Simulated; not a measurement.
**Which form of ZrO2 under pressure?**

These are results of DFT PBE, scalar-relativistic, plane waves, PAW, not measurements. All cells share a 420 eV cutoff and Γ-centred k meshes spaced at most about 0.3 Å⁻¹ (2π included). No spin polarisation.

Temperature and zero-point effects are left out. All cells are relaxed at this level.

```json
{"form": "A", "space group": "P2_1/c (No. 14)", "conventional cell": "a = 5.190 Å, b = 5.242 Å, c = 5.378 Å, β = 99.7°", "V (Å³/atom)": "12.02", "E over A (meV/atom)": "0"}
{"form": "B", "space group": "Pbca (No. 61)", "conventional cell": "a = 5.131 Å, b = 10.147 Å, c = 5.297 Å", "V (Å³/atom)": "11.49", "E over A (meV/atom)": "23"}
```

Problem. Estimate the pressure at which B overtakes A in enthalpy, neglecting compression.

Solution. With H = E + PV and fixed volumes, the enthalpies cross at P = ΔE/(V_A − V) for a denser form of volume V). For B: 0.023 eV / 0.53 Å³ = 0.0434 eV/Å³ = 7.0 GPa. (1 eV/Å³ = 160.2 GPa.) The more open form is usually the softer one, so ΔV shrinks under load and the true crossing tends to lie higher; dense phases that weren't computed may step in before it.

Problem. How much more entropy per atom would B need to be favoured over A at 300 K and zero pressure?

Solution. ΔS = ΔE/T = 0.023 eV / 300 K, and with k_B = 8.617×10⁻⁵ eV/K that is 0.9 k_B per atom. Vibrational entropies of polymorphs differ by a few tenths of k_B per atom as a rule, so this is out of reach.

Origin: A, reached from a cell as deposited in COD, among other starts; B, reached from a Materials Project cell.

Pressure favours the Pbca form because it packs the same ions more tightly, at a cost of only 23 meV/atom. That cost is small because the two structures are close relatives. Both keep zirconium sevenfold coordinated by oxygen, and the orthorhombic cell can be seen as monoclinic slabs stacked with alternating sense, so that their shear cancels and one axis doubles. The gain in density therefore comes from how the polyhedra are tilted and packed, not from a higher coordination number, such as the ninefold one zirconia reaches in its cotunnite-type form.

The order of the two forms agrees with experiment, where baddeleyite is the ambient phase and gives way to Pbca on compression. The estimated crossing of 7.0 GPa, however, lies above the pressure at which the change is commonly seen at room temperature. Probably PBE, which tends to favour open structures, places the denser form somewhat too high in energy. The energies say nothing about the barrier between the forms, and so nothing about hysteresis or whether Pbca survives decompression.
